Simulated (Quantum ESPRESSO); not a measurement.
# PdPt in Quantum ESPRESSO: settings compared, part 2 of 2

Quantum ESPRESSO 7.5. The steps go on from the part before.

## (3) Band structure, vdW-DF-cx

pw.in reads:

```
&CONTROL
  calculation = 'scf'
  prefix = 'pwscf'
  outdir = './tmp'
  pseudo_dir = './pseudo'
  tprnfor = .true.
  disk_io = 'low'
  tefield = .true.
  dipfield = .true.
/
&SYSTEM
  ibrav = 0
  celldm(1) = 8
  nat = 6
  ntyp = 2
  ecutwfc = 40
  ecutrho = 200
  nbnd = 62
  input_dft = 'vdw-df-cx'
  occupations = 'smearing'
  smearing = 'mv'
  degauss = 0.00734986
  edir = 3
  emaxpos = 0.981
  eopreg = 0.0379
  eamp = 0
/
&ELECTRONS
  conv_thr = 6d-09
  electron_maxstep = 150
  mixing_beta = 0.3
  mixing_mode = 'local-TF'
  tqr = .true.
/
ATOMIC_SPECIES
Pt   195.0840 pt_pbe_v1.4.uspp.F.UPF
Pd   106.4200 pd_pbe_v1.4.uspp.F.UPF
CELL_PARAMETERS alat
  0.6535623933140  -0.0000000000000   0.0000000000000
 -0.3267811966665   0.5660016355735   0.0000000000000
  0.0000000000000   0.0000000000000   6.2363128613378
ATOMIC_POSITIONS crystal
Pt     0.3333333333    0.6666666667    0.2840810397
Pd     0.6666666667    0.3333333333    0.3704486238
Pt     0.0000000000    0.0000000000    0.4568162079
Pd     0.3333333333    0.6666666667    0.5431837921
Pt     0.6666666666    0.3333333333    0.6295513762
Pd     0.0000000000    0.0000000000    0.7159189603
K_POINTS automatic
11 11 1 0 0 0
```

bands.in reads:

```
&CONTROL
  calculation = 'bands'
  prefix = 'pwscf'
  outdir = './tmp'
  pseudo_dir = './pseudo'
  disk_io = 'low'
  verbosity = 'high'
  tefield = .true.
  dipfield = .true.
/
&SYSTEM
  ibrav = 0
  celldm(1) = 8
  nat = 6
  ntyp = 2
  ecutwfc = 40
  ecutrho = 200
  nbnd = 62
  input_dft = 'vdw-df-cx'
  occupations = 'smearing'
  smearing = 'mv'
  degauss = 0.00734986
  edir = 3
  emaxpos = 0.981
  eopreg = 0.0379
  eamp = 0
/
&ELECTRONS
  conv_thr = 1d-06
  electron_maxstep = 150
  mixing_beta = 0.3
  mixing_mode = 'local-TF'
  tqr = .true.
  diago_david_ndim = 4
/
ATOMIC_SPECIES
Pt   195.0840 pt_pbe_v1.4.uspp.F.UPF
Pd   106.4200 pd_pbe_v1.4.uspp.F.UPF
CELL_PARAMETERS alat
  0.6535623933140  -0.0000000000000   0.0000000000000
 -0.3267811966665   0.5660016355735   0.0000000000000
  0.0000000000000   0.0000000000000   6.2363128613378
ATOMIC_POSITIONS crystal
Pt     0.3333333333    0.6666666667    0.2840810397
Pd     0.6666666667    0.3333333333    0.3704486238
Pt     0.0000000000    0.0000000000    0.4568162079
Pd     0.3333333333    0.6666666667    0.5431837921
Pt     0.6666666666    0.3333333333    0.6295513762
Pd     0.0000000000    0.0000000000    0.7159189603
K_POINTS crystal
36
 0.0000000000  0.0000000000  0.0000000000 1
 0.0416666667  0.0000000000  0.0000000000 1
 0.0833333333  0.0000000000  0.0000000000 1
 0.1250000000  0.0000000000  0.0000000000 1
 0.1666666667  0.0000000000  0.0000000000 1
 0.2083333333  0.0000000000  0.0000000000 1
 0.2500000000  0.0000000000  0.0000000000 1
 0.2916666667  0.0000000000  0.0000000000 1
 0.3333333333  0.0000000000  0.0000000000 1
 0.3750000000  0.0000000000  0.0000000000 1
 0.4166666667  0.0000000000  0.0000000000 1
 0.4583333333  0.0000000000  0.0000000000 1
 0.5000000000  0.0000000000  0.0000000000 1
 0.4761904762  0.0476190476  0.0000000000 1
 0.4523809524  0.0952380952  0.0000000000 1
 0.4285714286  0.1428571429  0.0000000000 1
 0.4047619048  0.1904761905  0.0000000000 1
 0.3809523810  0.2380952381  0.0000000000 1
 0.3571428571  0.2857142857  0.0000000000 1
 0.3333333333  0.3333333333  0.0000000000 1
 0.3125000000  0.3125000000  0.0000000000 1
 0.2916666667  0.2916666667  0.0000000000 1
 0.2708333333  0.2708333333  0.0000000000 1
 0.2500000000  0.2500000000  0.0000000000 1
 0.2291666667  0.2291666667  0.0000000000 1
 0.2083333333  0.2083333333  0.0000000000 1
 0.1875000000  0.1875000000  0.0000000000 1
 0.1666666667  0.1666666667  0.0000000000 1
 0.1458333333  0.1458333333  0.0000000000 1
 0.1250000000  0.1250000000  0.0000000000 1
 0.1041666667  0.1041666667  0.0000000000 1
 0.0833333333  0.0833333333  0.0000000000 1
 0.0625000000  0.0625000000  0.0000000000 1
 0.0416666667  0.0416666667  0.0000000000 1
 0.0208333333  0.0208333333  0.0000000000 1
 0.0000000000  0.0000000000  0.0000000000 1
```

Potentials or basis: GBRV 1.5 PBE.

Started as:

```sh
$ OMP_NUM_THREADS=1 mpirun -n 2 pw.x -nk 2 -in pw.in > pw.out
$ OMP_NUM_THREADS=1 mpirun -n 2 pw.x -nk 2 -in bands.in > bands.out
```

pw.out:

```text
This program is part of the open-source Quantum ESPRESSO suite
     for quantum simulation of materials; please cite
         "P. Giannozzi et al., J. Phys.:Condens. Matter 21 395502 (2009);
         "P. Giannozzi et al., J. Phys.:Condens. Matter 29 465901 (2017);
         "P. Giannozzi et al., J. Chem. Phys. 152 154105 (2020);
     in publications or presentations arising from this work. More details at

     Presently no symmetry can be used with electric field

     IMPORTANT: XC functional enforced from input :
     Exchange-correlation= VDW-DF-CX
                           (   1   4  27   0   1   0   0)
     Any further DFT definition will be discarded
     Please, verify this is what you really want

     K-points division:     npool     =       2
     Subspace diagonalization in iterative solution of the eigenvalue problem:
     a serial algorithm will be used

     G-vector sticks info
     --------------------
     sticks:   dense  smooth     PW     G-vecs:    dense   smooth      PW
     Sum         379     301    109                56511    40473    8169

     Using Slab Decomposition

     bravais-lattice index     =            0
     lattice parameter (alat)  =       8.0000  a.u.
     unit-cell volume          =    1181.1433 (a.u.)^3
     number of atoms/cell      =            6
     number of atomic types    =            2
     number of electrons       =        96.00
     number of Kohn-Sham states=           62
[... 195 lines left out ...]
     negative rho (up, down):  7.758E-01 0.000E+00
[... 385 lines left out ...]
        Potential amp.       -0.0345 Ry
        Total length         47.9997 bohr

     End of self-consistent calculation

          k = 0.0000 0.0000 0.0000 (  4973 PWs)   bands (ev):

   -44.8115 -44.7320 -44.6900 -44.6900 -44.6413 -44.6413 -44.3307 -44.3307
   -44.1348 -42.2439 -42.2200 -42.0034 -42.0034 -41.9848 -41.9848 -41.7288
   -41.7288 -41.6452  -0.9420  -0.4376   0.2204   1.7489   1.9826   2.3762
     4.2523   4.2523   4.2553   4.3905   4.3989   4.3989   4.5778   4.7303
     4.7303   4.8002   4.8002   5.0058   5.0058   5.1304   5.2703   5.2703
     6.3006   6.3006   6.3290   6.3698   6.3698   6.6328   6.6328   7.0524
     7.0524   7.4890   7.4890   7.6861   7.6861   8.0876   8.5718  11.5507
    12.2532  13.3508  14.5186  15.8635  16.4367  18.6534
[... 652 lines left out ...]
   -45.0250 -44.9765 -44.7923 -44.7624 -44.7437 -44.6836 -44.6648 -44.4329
   -44.0874 -42.2700 -42.2509 -42.2111 -42.1901 -42.0848 -42.0661 -41.9964
   -41.8104 -41.6106   1.5775   1.8578   2.0896   2.2995   2.4910   2.6281
     2.9487   3.2566   3.5252   3.9801   4.3306   4.5267   4.7133   4.7884
     5.0750   5.3250   5.4790   5.9039   6.0766   6.3606   6.6006   6.7291
     7.0776   7.1323   7.1534   7.2485   7.5447   7.6092   7.7710   7.9260
     8.7635   9.0965   9.3457  10.3276  11.7533  13.3754  14.5467  14.9693
    15.4078  15.8896  16.2833  16.4969  17.4157  17.6540

     the Fermi energy is     7.6871 ev

!    total energy              =   -1226.93585193 Ry
     estimated scf accuracy    <          4.5E-09 Ry
     smearing contrib. (-TS)   =       0.00011418 Ry
     internal energy E=F+TS    =   -1226.93596611 Ry

     The total energy is F=E-TS. E is the sum of the following terms:
     one-electron contribution =   -9834.61698627 Ry
     hartree contribution      =    4957.74861034 Ry
     xc contribution           =    -263.33131488 Ry
     ewald contribution        =    3913.26371258 Ry
     electric field correction =       0.00001212 Ry

     convergence has been achieved in  22 iterations

     negative rho (up, down):  7.659E-01 0.000E+00

     Forces acting on atoms (cartesian axes, Ry/au):

     atom    1 type  1   force =     0.00000795    0.00000803    0.00309497
     atom    2 type  2   force =    -0.00000341   -0.00000345    0.00769854
     atom    3 type  1   force =     0.00000020    0.00000005   -0.00029911
     atom    4 type  2   force =    -0.00000342   -0.00000346   -0.00114902
     atom    5 type  1   force =     0.00000185    0.00000193   -0.00813046
     atom    6 type  2   force =    -0.00000317   -0.00000310   -0.00121492

     Total force =     0.011740     Total SCF correction =     0.000653

=------------------------------------------------------------------------------=
   JOB DONE.
=------------------------------------------------------------------------------=
```

Wall time 9.9 min (2 MPI ranks of Arm Neoverse V1, shared host); peak memory 0.76 GiB.

What came out:

- Free energy: -16693.3127 eV
- Largest force: 0.209 eV/Å
- Band gap on the k mesh: none (metal or under the smearing width)
- Dipole across the slab: 0.09 D

Forces on the atoms (eV/Å):
```
Pt   0.000  0.000  0.080
Pd   0.000  0.000  0.198
Pt   0.000  0.000 -0.008
Pd   0.000  0.000 -0.030
Pt   0.000  0.000 -0.209
Pd   0.000  0.000 -0.031
```

Levels at the corners of the path, in eV from the Fermi level:
```
point  band 47  band 48  band 49  band 50  band 51  band 52
    Γ    -1.05    -0.63    -0.63    -0.20    -0.20     0.00
    M     0.46     0.70     1.07     2.13     2.85     3.02
    K    -0.19    -0.13     4.95     5.01     5.29     6.37
    Γ    -1.05    -0.63    -0.63    -0.20    -0.20     0.00
```

Caveat: the potentials were made for another functional, which shifts forces and pressure; real space augmentation costs some meV and hundredths of eV per Å; spin-orbit coupling is left out, which moves the levels of the heavy elements.
